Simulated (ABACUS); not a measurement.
The system is I.

```xyz
1
Lattice="0.0000 2.3656 3.9098 2.1922 0.0000 3.9098 2.1922 2.3656 0.0000" Properties=species:S:1:pos:R:3 pbc="T T T"
I     0.0000    0.0000    0.0000
```

```yaml
Program: ABACUS 3.10.1
Task: relaxation of cell and atoms
Functional: OLYP
Potentials_or_basis: SG15 ONCV 1.2 PBE
Cutoff: 966 eV
Density_cutoff: 3864 eV
Basis: plane waves
k_mesh: 7 × 7 × 7
Occupations: fermi-dirac, width 0.05 eV
Spin: no spin polarisation
```

At the start: pressure 2.6 GPa; volume 40.55 Å³/atom.

Problem. Where does the relaxation end?

Solution. Over 14 steps the energy falls by 131.3 meV/atom and the volume is 55.74 Å³/atom (+37.4 %); space group Fmmm (No. 69, to 0.05 Å).

Step by step:
```tsv
step	energy change (eV)	largest force (eV/Å)	pressure (GPa)	volume (Å³)
1	0.0000	0.0000	2.58	40.55
2	-0.0498	0.0000	0.80	44.66
3	-0.0656	0.0000	-0.25	48.49
4	-0.1023	0.0000	-0.07	50.12
5	-0.1273	0.0000	0.50	52.76
6	-0.1273	0.0000	0.54	52.89
7	-0.1307	0.0000	-0.11	56.11
8	-0.1309	0.0000	-0.01	55.55
9	-0.1309	0.0000	-0.01	55.60
10	-0.1311	0.0000	0.01	55.75
11	-0.1312	0.0000	-0.02	55.85
12	-0.1312	0.0000	-0.08	55.99
13	-0.1312	0.0000	0.02	55.64
14	-0.1313	0.0000	-0.01	55.74
```

Final structure:
```yaml
crystal:
  lattice:
    - [0.00000, 2.37955, 5.13842]
    - [2.27924, 0.00000, 5.13842]
    - [2.27924, 2.37955, 0.00000]
  atoms:
    - { symbol: I, position: [0.00000, 0.00000, 0.00000] }
```

Caveat: the volume moved by over 15 %; the potentials were made for another functional, which shifts forces and pressure; an odd number of electrons without spin polarisation forces a metal; a magnetic or distorted state may lie lower.

Cost: the OLYP cell relaxation behind this took 91 s of wall time on 4 MPI ranks of Intel Xeon Platinum 8488C (Sapphire Rapids). Command: `OMP_NUM_THREADS=1 mpirun -np 4 abacus > log`. The host was shared with other jobs.
